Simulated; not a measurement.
**HgI2: the band gap up the ladder of functionals**

An exercise on one series of results from a longer session: the logs are not shown, and one member is left open.

Program: an electronic-structure code. PAW datasets, plane waves. Computed at 0 K without zero-point motion; spin polarisation is off.

## Starting point

The cell was relaxed beforehand with r2SCAN+rVV10.

It is orthorhombic, Cmc2_1 (No. 36); conventional cell a = 4.594 Å, b = 7.444 Å, c = 13.772 Å, 39.24 Å³ an atom. Near Hg stand 2 I at 2.66 Å; near I stand 1 Hg at 2.66 Å.

Structure file:

Space group Cmc2_1 (No. 36). a = 4.594 Å, b = 7.444 Å, c = 13.772 Å, α = 90.00°, β = 90.00°, γ = 90.00°
```json
{"atom": "Hg", "site": "4a", "symmetry": "m..", "x": "0.5000", "y": "0.8471", "z": "0.0040"}
{"atom": "I", "site": "4a", "symmetry": "m..", "x": "0.5000", "y": "0.5884", "z": "0.1375"}
{"atom": "I", "site": "4a", "symmetry": "m..", "x": "0.5000", "y": "0.1050", "z": "0.8703"}
```

Set-up of the first run:

File input.yaml:

```yaml
crystal:
  lattice:
    - [2.2968520991, -3.7218198721, 0.0]
    - [2.2968520991, 3.7218198721, 0.0]
    - [0.0, 0.0, 13.7722822868]
  atoms:
    - { symbol: Hg, position: [0.3471378228, 0.6528621772, 0.996007368] }
    - { symbol: Hg, position: [0.6528621772, 0.3471378228, 0.496007368] }
    - { symbol: I, position: [0.0884390709, 0.9115609291, 0.8625348888] }
    - { symbol: I, position: [0.9115609291, 0.0884390709, 0.3625348888] }
    - { symbol: I, position: [0.6050364916, 0.3949635084, 0.1296577432] }
    - { symbol: I, position: [0.3949635084, 0.6050364916, 0.6296577432] }
kpoints:
  mp_grid: { grid: [6, 6, 2] }
  band_path:
    path:
      - [[0.0, 0.0, 0.0], [0.5, -0.5, 0.0], [0.6547871929537, -0.3452128070463, 0.0]]
      - [[0.3452128070463, 0.3452128070463, 0.0], [0.0, 0.0, 0.0], [0.0, 0.0, -0.5], [0.3452128070463, 0.3452128070463, -0.5]]
      - [[0.6547871929537, -0.3452128070463, -0.5], [0.5, -0.5, -0.5], [0.5, -0.5, 0.0]]
      - [[0.0, 0.0, 0.0], [0.5, 1.60565556883e-17, 0.0], [0.5, 1.60565556883e-17, -0.5], [0.0, 0.0, -0.5], [0.5, -0.5, -0.5]]
    npoints: 10
hamiltonian:
  xc: pbe
scf:
  occupations: { method: fermi_dirac, width: 0.02 }
  n_extra_bands: 5
output:
  forces: true
  stress: true
  eigenvalues: true
```

Launch:

```sh
> dft run input.yaml --threads 2 --pin off --max-ram 29491MiB --backend cpu --events-out ev --progress --plain --runs-dir out
```

Among the steps run: PBE band path; r2SCAN at the same geometry; HSE06; PBE+SOC; Single point with PBE0; Single point with LDA; One-shot GW from PBE; DDH-PBE0; r2SCAN0 at the same geometry.

One table of the session follows, with a row left open; its other results are not shown here.

| level | gap (eV) |
| --- | --- |
| PBE | 1.82 |
| r2SCAN | 2.10 |
| HSE06 | 2.72 |
| PBE+SOC | 1.60 |
| PBE0 | 3.41 |
| LDA | 1.69 |
| G0W0@PBE (702 empty bands) | 3.00 |
| DDH-PBE0 | ? |
| r2SCAN0 | 3.58 |

Estimate the missing values for DDH-PBE0.

As computed: gap (eV): 2.96. In the column «gap (eV)» it lies between HSE06 (2.72) and G0W0@PBE (702 empty bands) (3.00).

Meshes: PBE 6×6×2, r2SCAN 6×6×2, HSE06 4×4×2, PBE+SOC 6×6×2, PBE0 4×4×2, LDA 6×6×2, DDH-PBE0 4×4×2, r2SCAN0 4×4×2

PBE reaches 61 % of the G0W0@PBE value, and r2SCAN 70 %. PBE0 lies 0.70 eV above HSE06, which differs from it by screening the long-range exchange. G0W0 values are finite-basis, finite-mesh values.

Limits of these values: Warnings in the runs' records: stress exchange threshold loose, stress scf threshold loose.

Wall-clock times with 6 atoms in the input, where recorded: LDA single point, 20 s; r2SCAN single point, 40 s; PBE band structure, 42 s. They ran on 2 threads (processor not recorded). Each time covers all that its run computed. The program was a development build.
